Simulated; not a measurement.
Fe:

```
Fe
1.0
     2.41537    0.00000    0.00000
     1.20126    2.35867    0.00000
     0.00726   -0.00016    4.27309
Fe
2
Direct
  0.13700 0.22948 0.25000
  0.86300 0.77052 0.75000
```

This isn't the form of Fe at room conditions, which is bcc.

- Program: an electronic-structure code
- Task: relaxation of cell and atoms
- Functional: PBEsol
- Dispersion: D3(BJ)-ATM
- Potentials or basis: built-in PAW
- Cutoff: 420 eV (not typed: the program's choice for these potentials)
- k mesh: 12 × 11 × 6
- Occupations: fermi-dirac, width 0.05 eV
- Spin: collinear spin, ferromagnetic start
- Starting moments: [3.0, 3.0] μB

At the start: volume 12.17 Å³/atom.

Task: How do energy, volume and symmetry change on relaxing?

Result: It ends after 11 steps and the volume is 10.63 Å³/atom (-12.6 %); space group Im-3m (No. 229, to 0.05 Å); moment 4.14 μB per cell.

Step by step:
| step | energy change (eV) | largest force (eV/Å) | volume (Å³) |
| --- | --- | --- | --- |
| 1 | 0.0000 | 0.0771 | 24.34 |
| 2 | -0.1074 | 0.0704 | 22.85 |
| 3 | -0.1386 | 0.2379 | 21.70 |
| 4 | -0.2868 | 0.6559 | 20.61 |
| 5 | -0.4451 | 0.4946 | 20.74 |
| 6 | -0.5321 | 0.0961 | 21.24 |
| 7 | -0.5350 | 0.0026 | 21.26 |
| 8 | -0.5350 | 0.0002 | 21.26 |
| 9 | -0.5345 | 0.0002 | 21.26 |
| 10 | -0.5345 | 0.0000 | 21.27 |
| 11 | -0.5345 | 0.0000 | 21.27 |

Final structure:
```
Fe
1.0
     2.39062   -0.20487   -0.00212
     0.98889    2.19047   -0.00075
     0.00345   -0.00022    3.91044
Fe
2
Direct
  0.25000 0.25000 0.25000
  0.75000 0.75000 0.75000
```

Caveat: the plane-wave basis is chosen anew once the cell has moved, so the energies of steps on either side of that aren't comparable; pairwise dispersion overbinds metals, which lowers pressure and volume; the PAW data sets come from PBE, with cores solved anew for the run's functional, which leaves a small shift of forces and pressure.

The run behind this (2 atoms in its input) needed 5.9 min on 2 threads of Intel Xeon at 2.5 GHz (Skylake/Cascade Lake), with a peak memory of 0.65 GiB. Launch command: `dft run input.yaml --threads 2 --pin off --max-ram 5632MiB --backend cpu --events-out ev --progress --plain --runs-dir out`. The host was shared, so the time is rough. The program was a development build.
